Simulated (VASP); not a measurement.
BaO2, 3 atoms in the cell. The structure is tetragonal, space group I4mm (No. 107). Conventional cell: a = 3.835 Å, b = 3.835 Å, c = 6.924 Å, α = 90.00°, β = 90.00°, γ = 90.00°. Ba (site symmetry 4mm) is surrounded by 10 O at 2.62 to 2.84 Å. O (site symmetry 4mm) has 1 O at 1.49 Å as nearest neighbours. O (site symmetry 4mm) has 1 O at 1.49 Å as nearest neighbours.  The cell isn't the ideal one: all O atoms moved -0.100 Å, as atom 2 along Cartesian [0 0 1].

* Program: VASP 6.6.1
* Task: single point
* Functional: PBE
* Potentials or basis: VASP PAW PBE potentials, release 64 (Ba_sv, O)
* Cutoff: 520 eV
* k mesh: 10 × 10 × 10
* Occupations: gaussian, width 0.05 eV
* Spin: no spin polarisation
* Dipole correction: no
* Further INCAR settings: ALGO = Fast; EDIFF = 1e-06; NBANDS = 18

Potentials or basis: VASP PAW PBE potentials, release 64 (Ba_sv, O).

Launch:

```bash
$ cat potpaw_PBE.64/Ba_sv/POTCAR potpaw_PBE.64/O/POTCAR > POTCAR
$ mpirun -np 1 vasp_std > vasp.out
```

Hardware: 1 thread of Intel(R) Xeon(R) Platinum 8488C (Sapphire Rapids), with other jobs on the host.

**Question.** Estimate the wall time of this run.

**Answer.** It took 87 s on 1 thread of Intel(R) Xeon(R) Platinum 8488C (Sapphire Rapids), with other jobs on the host, peak memory 0.27 GiB. Counts: scf iterations 16, k points 102.
